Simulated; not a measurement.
**ZrO2: Electrostatic potentials at the O nuclei**

Cell: a Materials Project structure (computed, not necessarily an observed phase), taken as it stands.

```cif
data_ZrO2
_symmetry_space_group_name_H-M 'P2_1/c'
_symmetry_Int_Tables_number 14
_cell_length_a 5.1540
_cell_length_b 5.2281
_cell_length_c 5.3297
_cell_angle_alpha 90.000
_cell_angle_beta 99.437
_cell_angle_gamma 90.000
loop_
_atom_site_label
_atom_site_type_symbol
_atom_site_symmetry_multiplicity
_atom_site_Wyckoff_symbol
_atom_site_fract_x
_atom_site_fract_y
_atom_site_fract_z
Zr Zr 4 e 0.7237 0.9579 0.7904
O5 O 4 e 0.0692 0.1663 0.8438
O7 O 4 e 0.5507 0.2574 0.0214
```

One atom of each set is listed.

All values are calculated (DFT, PBE, plane waves and PAW (field gradients read without the response of the frozen cores, which leaves them typically 4 to 6 % off), scalar-relativistic, 420 eV cutoff, Γ-centred 5×5×5 k-points, Fermi–Dirac smearing 0.02 eV), not measured.

The potential at a nucleus is that of all electrons and the other nuclei. A higher potential binds the core electrons more strongly, so differences between sites of one element are the initial-state part of core-level shifts.

Task: Rank the O sites by the potential at the nucleus, lowest first, and give each against the lowest.
A. O5: 3 Zr at 2.06–2.16 Å
B. O7: 4 Zr at 2.16–2.26 Å

Result: A (0.00 V), B (0.46 V).

The run behind this (12 atoms in its input) needed 13 s (wall time) on one thread of Intel Xeon 6975P-C (Granite Rapids), with a peak memory of 0.56 GiB. Command: `dft run input.yaml --threads 1 --pin off --max-ram 3072MiB --backend cpu --events-out ev --progress --plain --runs-dir out`. The host was shared, so the time is rough. The program was a development build.
